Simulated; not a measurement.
**Co: the effect of fixed moment**

Crystal: Co.

```
CELL_PARAMETERS angstrom
2.47056 0.00000 0.00000
-1.23528 2.13957 0.00000
0.00000 0.00000 8.08823
ATOMIC_POSITIONS crystal
Co 0.66667 0.33333 0.75000
Co 0.00000 0.00000 0.50000
Co 0.33333 0.66667 0.25000
Co 0.00000 0.00000 0.00000
```

Alike in all runs:

| Property | Result |
| --- | --- |
| Program | unnamed code |
| Task | single point |
| Functional | PBEsol |
| Potentials or basis | built-in PAW |
| Cutoff | 420 eV (not typed: the program's choice for these potentials) |
| k mesh | 10 × 10 × 3 |
| Occupations | fermi-dirac, width 0.05 eV |

**Question.** One run gave: energy over the lowest run 675.4 meV/atom; pressure 17.2 GPa. Which fixed moment did it use?
A. 8
B. 0
C. 10
D. 4
E. 12

**Answer.** C.

```csv
fixed moment,spin,starting moments,energy over the lowest run (meV/atom),pressure (GPa)
0,"collinear spin, program default start",-,179.7,-18.7
2,"collinear spin, ferromagnetic start","[0.5, 0.5, 0.5, 0.5] μB",155.1,-16.6
4,"collinear spin, ferromagnetic start","[1.0, 1.0, 1.0, 1.0] μB",98.6,-13.4
6,"collinear spin, ferromagnetic start","[1.5, 1.5, 1.5, 1.5] μB",0.0,-8.1
8,"collinear spin, ferromagnetic start","[2.0, 2.0, 2.0, 2.0] μB",107.9,1.9
10,"collinear spin, ferromagnetic start","[2.5, 2.5, 2.5, 2.5] μB",675.4,17.2
12,"collinear spin, ferromagnetic start","[3.0, 3.0, 3.0, 3.0] μB",1860.5,40.0
16,"collinear spin, ferromagnetic start","[4.0, 4.0, 4.0, 4.0] μB",5985.1,107.4
```

Caveats: the total moment is fixed, so each spin has its own Fermi level; the PAW data sets come from PBE, with cores solved anew for the run's functional, which leaves a small shift of forces and pressure; the thresholds are loose for stress; the pressure on the cell as given is tens of GPa (some runs).

Run times: 8 timed runs behind this (PBEsol single point; inputs of 4 atoms) took 3.6 to 13 s of wall time each (median 7.1 s), on 2 threads of Arm Neoverse N1. Launch command: `dft run input.yaml --threads 2 --pin off --max-ram 5632MiB --backend cpu --events-out ev --progress --plain --runs-dir out`. The hosts were shared, and the program was a development build.
